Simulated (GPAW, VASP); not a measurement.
This is a calculation of SiC (Moissanite 3C) for VASP 6.6.1. 

File INCAR:

```
SYSTEM = SiC
PREC = Accurate ; ENCUT = 520
EDIFF = 1E-7 ; ISMEAR = 0
SIGMA = 0.019000000000000003 ; LREAL = .False.
LASPH = .True. ; NELM = 100
ALGO = Normal ; ISIF = 2
LWAVE = .False. ; LCHARG = .False.
GGA = PE ; NBANDS = 11
```

The input KPOINTS:

```
regular mesh
0
Gamma
  10 10 10
  0 0 0
```

File POSCAR:

```
SiC
1.0
    0.0000000000      2.1790000000      2.1790000000
    2.1790000000      0.0000000000      2.1790000000
    2.1790000000      2.1790000000      0.0000000000
Si C
1 1
Direct
    0.0000000000      0.0000000000      0.0000000000
    0.7500000000      0.7500000000      0.7500000000
```

Potentials or basis: VASP PAW PBE potentials, release 64 (Si, C).

Run with:

```sh
$ cat potpaw_PBE.64/Si/POTCAR potpaw_PBE.64/C/POTCAR > POTCAR
$ mpirun -np 1 vasp_std > vasp.out
```

Q: What does the same run look like in GPAW 26.7.0 (ASE script)? Potentials or basis there: GPAW PAW data sets (gpaw-data 1.2.1), cutoff 800 eV.

A: As run (cutoffs and basis follow the program's own potentials, and thresholds, step limits or extra output files can differ):

File run.py:

```python
from ase import Atoms
from ase.dft.bandgap import bandgap
from ase.io import write
from ase.units import GPa
from gpaw import GPAW, PW

atoms = Atoms(['Si', 'C'],
              cell=[[0.0, 2.179, 2.179],
                    [2.179, 0.0, 2.179],
                    [2.179, 2.179, 0.0]],
              scaled_positions=[[0.0, 0.0, 0.0],
                                [0.75, 0.75, 0.75]],
              pbc=True)

calc = GPAW(mode=PW(800),
            xc='PBE',
            kpts={'size': (10, 10, 10), 'gamma': True},
            occupations={'name': 'methfessel-paxton', 'order': 0, 'width': 0.019000000000000003},
            nbands=11,
            convergence={'density': 1e-05, 'energy': 1e-05},
            maxiter=150,
            txt='gpaw.txt')
atoms.calc = calc
energy = atoms.get_potential_energy()
forces = atoms.get_forces()
stress = atoms.get_stress()
calc.write('gs.gpw')
write('result.traj', atoms)
print(f'Energy: {energy:.6f} eV')
print('Forces (eV/A):')
print(forces.round(4))
print('Stress (GPa):', (stress / GPa).round(3))
print('Fermi level:', round(calc.get_fermi_level(), 4), 'eV')
print(f'Gap: {bandgap(calc)[0]:.4f} eV, direct: {bandgap(calc, direct=True)[0]:.4f} eV')
```

Potentials or basis: GPAW PAW data sets (gpaw-data 1.2.1), pw.

Launch:

```bash
$ OMP_NUM_THREADS=1 python run.py
```

Both were run:

|  | VASP | GPAW |
| --- | --- | --- |
| Pressure | 3.2 GPa | 4.5 GPa |

Pressure is positive in compression.

Wall times: PBE single point in GPAW, 9.6 s on one thread. They ran on Intel Xeon Platinum 8488C (Sapphire Rapids). Each time covers all that its run computed. The hosts were shared with other jobs.
